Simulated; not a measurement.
# CeSb (Fm-3m): settings compared, part 2 of 2

Earlier steps stand in the parts before.

## Step 4: Band structure, LDA+U, collinear spin, ferromagnetic start

Input file input.yaml:

```yaml
crystal:
  lattice:
    - [0.0, 3.1995, 3.1995]
    - [3.1995, 0.0, 3.1995]
    - [3.1995, 3.1995, 0.0]
  atoms:
    - { symbol: Ce, position: [0.0, 0.0, 0.0], spin: 1.0 }
    - { symbol: Sb, position: [0.5, 0.5, 0.5] }
hamiltonian:
  xc: lda
  pseudopotentials: { kind: paw }
  hubbard: { sites: [{ species: Ce, l: f, u_eff: 2.0 }] }
magnetization:
  spin_polarized: true
kpoints:
  mp_grid: { grid: [7, 7, 7] }
  band_path:
    path:
      - [[0.0, 0.0, 0.0], [0.5, 0.0, 0.5], [0.5, 0.25, 0.75], [0.375, 0.375, 0.75], [0.0, 0.0, 0.0], [0.5, 0.5, 0.5], [0.625, 0.25, 0.625], [0.5, 0.25, 0.75], [0.5, 0.5, 0.5], [0.375, 0.375, 0.75]]
      - [[0.625, 0.25, 0.625], [0.5, 0.0, 0.5]]
    npoints: 14
scf:
  occupations: { method: fermi_dirac, width: 0.05 }
  n_extra_bands: 6
output:
  forces: true
  stress: true
  eigenvalues: true
  fatbands: false
```

Potentials or basis: built-in PAW.

On the command line:

```sh
dft run input.yaml --threads 2 --pin off --max-ram 5632MiB --backend cpu --events-out ev --progress --plain --runs-dir out
```

Output:

```text
Warning: RAYON_NUM_THREADS=2 ignored (pool sized by the plan → 2); use --threads N
Ce: projections on atomic orbitals take those of the free atom [Kr 4d10] 4f1 5s2 5p6 5d1 6s2, of charge +0.00 (hamiltonian.pseudopotentials.projection_atoms); the dataset's partial waves leave at most 1.4e-5 of an orbital's norm unspanned inside its sphere
Sb: projections on atomic orbitals take those of the free atom [Kr] 4d10 5s2 5p3, of charge +0.00 (hamiltonian.pseudopotentials.projection_atoms); the dataset's partial waves leave at most 3.6e-6 of an orbital's norm unspanned inside its sphere
scf.n_extra_bands = 6 over 14 filled bands (N_el = 27.0): the run solves 20 bands
Engine: dft, x86_64-unknown-linux-gnu
Pseudopotentials: kind: paw
Pseudopotential: Ce, paw, valence charge 12, recommended cutoff 420 eV (normal), Ce.paw
Pseudopotential: Sb, paw, valence charge 15, recommended cutoff 420 eV (normal), Sb.paw
Functional definition: SPW92
  exchange = slater_x
  correlation = pw_c
Crystal: 2 atoms, lattice volume = 65.505 Å³
Basis set: ecut = 420 eV, 1243 PW (Γ)
Bands: 27, of which v1, the nominal top of the filled ones, is band 14 counted from 1 (13 counted from 0)
Symmetry: 48 space group operations
Space group: Fm-3m (ITA 225), of the structure as read, at distance tolerance 4.0e-5 Å
Magnetic group: BNS 225.116 (UNI 1618), of the structure as read, at distance tolerance 4.0e-5 Å
k-points: 20 of 343
Non-local potential: Ce, projectors of the file, l = 0: 3, l = 1: 2, l = 2: 2, l = 3: 3
Non-local potential: Sb, projectors of the file, l = 0: 2, l = 1: 2, l = 2: 2, l = 3: 2
PAW form: soft (Blöchl's): semilocal exchange-correlation on the pseudo side does not see the compensation charge
[... 60 lines left out ...]
--- Per-component energies (eV) ---
  E_band       = -202.038047
  E_kinetic    = 576.737101
  E_local      = -2122.160170  (includes V_loc(G=0)·N_el)
  E_nonlocal   = 334.235471
  E_hartree    = 910.221200
  E_xc         = -357.988081
  E_vxc        = -342.776025  (∫ρ·V_xc dr)
  E_hubbard    = 0.180049  (on-site DFT+U / exact-exchange correction)
  E_vhub       = -0.744155  (the Hubbard potential's part of the band-sum identity)
  E_paw        = -9732.126666  (= ΣΔE_a)
  E_vpaw       = -467.772666  (= ΣTr[D̂ρ^β])
  E_aug_tail   = -0.000002  (compensation charges beyond the density's cutoff)
  E_ewald      = -2344.941360
  E_core_change = 0.994174  (= ΣΔE_core)
  E_smearing   = -0.002863  (= −TS)
  E_closure    = 0.000000  (closes the sum)
  Σ components = -12734.851148   (vs F -12734.851148, Δ=0.00e0)
--- Forces (eV/Å), atoms counted from 1 ---
  atom   1  Ce    -0.00000000     0.00000000    -0.00000000
  atom   2  Sb     0.00000000     0.00000000     0.00000000
  max |Σ_I F_I| component: 4.68e-29 eV/Å
--- Stress (GPa, compression-positive) ---
       -2.611499       0.070539      -0.070539
        0.070539      -2.611499       0.070539
       -0.070539       0.070539      -2.611499
  P = ⅓ Tr σ = -2.6115 GPa (-26.115 kbar)
--- Band table (eV; the first three rows and the last of 88) ---
  k-point 0 ↑: bands = ["-24.4981", "-17.5310", "-17.5310", "-17.5003", "-17.4984", "-17.4984", "-7.1632", "-7.1603", "-7.1603", "0.9095", "9.0383", "10.2223", "10.2223", "11.2175", "11.2236", "11.2236", "11.3272", "11.6393", "11.6393", "11.7495"]
  k-point 1 ↑: bands = ["-24.4952", "-17.5315", "-17.5315", "-17.5000", "-17.4983", "-17.4981", "-7.2211", "-7.1633", "-7.1608", "1.1288", "8.9234", "9.3216", "9.6550", "10.4386", "11.1848", "11.3793", "11.4112", "11.5060", "11.5769", "11.7337"]
  k-point 2 ↑: bands = ["-24.4885", "-17.5327", "-17.5327", "-17.4992", "-17.4980", "-17.4972", "-7.3511", "-7.1642", "-7.1616", "1.6732", "7.7916", "8.7112", "8.8664", "9.7894", "11.2277", "11.4600", "11.5203", "11.5456", "11.5808", "11.7241"]
  k-point 43 ↓: bands = ["-24.0544", "-17.5377", "-17.5317", "-17.5059", "-17.5024", "-17.5010", "-7.0079", "-7.0065", "-6.9089", "1.8794", "8.0412", "8.5529", "8.7776", "11.5762", "11.8522", "11.9784", "12.0511", "12.0608", "12.1457", "12.5811"]
Occupation matrices written to <dir>
```

bands.tsv:

```text
# k_distance	band_0_up	band_1_up	band_2_up	band_3_up	band_4_up	band_5_up	band_6_up	band_7_up	band_8_up	band_9_up	band_10_up	band_11_up	band_12_up	band_13_up	band_14_up	band_15_up	band_16_up	band_17_up	band_18_up	band_19_up	band_0_dn	band_1_dn	band_2_dn	band_3_dn	band_4_dn	band_5_dn	band_6_dn	band_7_dn	band_8_dn	band_9_dn	band_10_dn	band_11_dn	band_12_dn	band_13_dn	band_14_dn	band_15_dn	band_16_dn	band_17_dn	band_18_dn	band_19_dn
[... 161 lines left out ...]
6.303017	-34.710925	-27.760025	-27.754900	-27.731139	-27.726482	-27.725423	-17.616622	-17.483023	-17.481105	-8.670421	-1.795197	-0.952749	-0.540949	-0.466595	-0.096787	1.219972	1.310808	1.374151	1.396961	1.616836	-34.285834	-27.765835	-27.760302	-27.737862	-27.732692	-27.730876	-17.299887	-17.159430	-17.156506	-8.674818	-1.753783	-0.468029	-0.408497	-0.408353	1.724548	1.814154	1.830001	1.838135	2.005226	2.267604
```

occupation_matrices:

```text
# The occupation matrices of the corrected shells as a run of the program 0.0.0 ended. An entry of
# hamiltonian.hubbard.sites starts from them by `starting_ns: <path of this file>`, where that key's refused
# combinations let it.
# Free energy -12734.851148 eV.
[... 31 lines left out ...]
      - [-5.340890662017596e-19, -0.0003430420713886142, -0.00034304207138861393, 0.007070318921241812, 6.553706972926736e-20, 0.0002663843482428804, -0.0002663843482428803]
      - [-0.0003400890622737041, -0.00020826116741804718, 0.0002082611674180469, 5.537267436221577e-20, 0.0014261824606100922, 0.00026886401102393654, 0.0002688640110239368]
      - [0.0015409643907911045, -0.004271950681784948, -0.0009433812125270505, 0.00026638434824288043, 0.00026886401102393654, 0.01258538353669932, -0.0005667518142125387]
      - [0.0015409643907911043, 0.0009433812125270507, 0.004271950681784946, -0.0002663843482428804, 0.0002688640110239368, -0.0005667518142125387, 0.012585383536699322]
```

It took 19 s on 2 threads of AMD EPYC 9R45 (Zen 5), shared host; peak memory 0.96 GiB.

Results:

* Free energy: -12734.8511 eV
* Pressure: -2.6 GPa
* Band gap on the k mesh: none (metal or under the smearing width)
* Net moment: 0.96 μB per cell
* Absolute moment: 1.03 μB per cell
* Site moments: Ce +0.96; Sb -0.03 μB

Stress tensor (GPa, compression positive):
```
-2.61  0.07 -0.07
 0.07 -2.61  0.07
-0.07  0.07 -2.61
```

Levels at the corners of the path, in eV from the Fermi level:
Spin up:
```csv
point,band 12,band 13,band 14,band 15,band 16,band 17
Γ,-0.01,-0.01,0.99,0.99,0.99,1.10
X,-0.95,-0.54,-0.47,-0.10,1.22,1.31
W,-1.67,-1.67,-0.66,1.07,1.18,1.30
K,-1.77,-1.27,-0.58,0.71,1.21,1.28
Γ,-0.01,-0.01,0.99,0.99,0.99,1.10
L,-1.87,-1.87,-0.65,1.13,1.26,1.29
U,-1.77,-1.21,-0.67,0.75,1.21,1.30
W,-1.67,-1.67,-0.66,1.07,1.18,1.30
L,-1.87,-1.87,-0.65,1.13,1.26,1.29
K,-1.77,-1.27,-0.58,0.71,1.21,1.28
U,-1.77,-1.21,-0.67,0.75,1.21,1.30
X,-0.95,-0.54,-0.47,-0.10,1.22,1.31
```
Spin down:
```tsv
point	band 10	band 11	band 12	band 13	band 14	band 15	band 16	band 17
Γ	-9.32	0.12	0.12	0.25	1.06	1.06	1.14	1.61
X	-8.67	-1.75	-0.47	-0.41	-0.41	1.72	1.81	1.83
W	-8.38	-1.96	-1.63	-1.62	1.47	1.55	1.76	1.82
K	-8.40	-2.09	-1.73	-1.16	0.88	1.70	1.76	1.82
Γ	-9.32	0.12	0.12	0.25	1.06	1.06	1.14	1.61
L	-7.93	-3.54	-1.83	-1.81	1.58	1.72	1.78	1.80
U	-8.40	-2.09	-1.73	-1.16	0.87	1.71	1.77	1.83
W	-8.38	-1.96	-1.63	-1.62	1.47	1.55	1.76	1.82
L	-7.93	-3.54	-1.83	-1.81	1.58	1.72	1.78	1.80
K	-8.40	-2.09	-1.73	-1.16	0.88	1.70	1.76	1.82
U	-8.40	-2.09	-1.73	-1.16	0.87	1.71	1.77	1.83
X	-8.67	-1.75	-0.47	-0.41	-0.41	1.72	1.81	1.83
```

Eigenvalues of the final occupation matrices:
```csv
site,spin,trace,eigenvalues
site 1,1,1.03,0.00 0.01 0.01 0.01 0.02 0.02 0.96
site 1,2,0.07,0.00 0.01 0.01 0.01 0.01 0.02 0.02
```

Caveat: the magnetic or orbital state may not be the lowest; spin-orbit coupling is left out, which moves the levels of the heavy elements; the PAW data sets come from PBE, with cores solved anew for the run's functional, which leaves a small shift of forces and pressure. The state reached can hang on the start; a lower one may exist.
